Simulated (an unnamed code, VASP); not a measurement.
# Two plane-wave programs on Rh

```xyz
2
Lattice="2.7310 0.0000 0.0000 -1.3655 2.3651 0.0000 0.0000 0.0000 4.4285" Properties=species:S:1:pos:R:3 pbc="T T T"
Rh    1.3655    0.7884    3.3214
Rh    0.0000    1.5767    1.1071
```

This isn't the form of Rh at room conditions, which is fcc.

Alike in both runs: task relaxation of cell and atoms; functional PBE; k mesh 18 × 18 × 10; occupations gaussian, width 0.1 eV; no spin polarisation.

```csv
,VASP,unnamed code
version,VASP 6.6.1,unnamed code
potentials or method,"VASP PAW PBE potentials, release 64 (Rh_pv)","scalar-relativistic, plane waves, PAW"
plane-wave cutoff (eV),600,420
valence electrons in the cell,30,34
```

```tsv
	VASP	unnamed code	unnamed code less VASP
gap on the k mesh at the Fermi level, each at its own relaxed structure (eV)	none	none	-
relaxed volume (Å³/atom)	14.09	14.10	+0.004
relaxed cell length with the largest relative difference (Å)	2.724	2.725	+0.0004
energy change over the relaxation (meV/atom)	-3	-3	+0.1
```

A gap of «none» marks a metal or a gap that the smearing closes. The two sets of potentials don't hold the same shells in valence.

Cost of the runs:

|  | VASP | unnamed code |
| --- | --- | --- |
| wall time | not given | 28 s |
| run on | 1 core | 1 thread |
| processor | AMD EPYC 7R43 (Zen 3) | Intel Xeon Platinum 8488C (Sapphire Rapids) |
| launch command | `mpirun -np 1 vasp_std > vasp.out` | `dft run input.yaml --threads 1 --pin off --max-ram 2560MiB --backend cpu --events-out ev --progress --plain --runs-dir out` |

Each run was timed once on a host shared with other jobs, which can slow it. The unnamed code's time covers its whole relaxation, of 6 steps. The unnamed code was a development build.
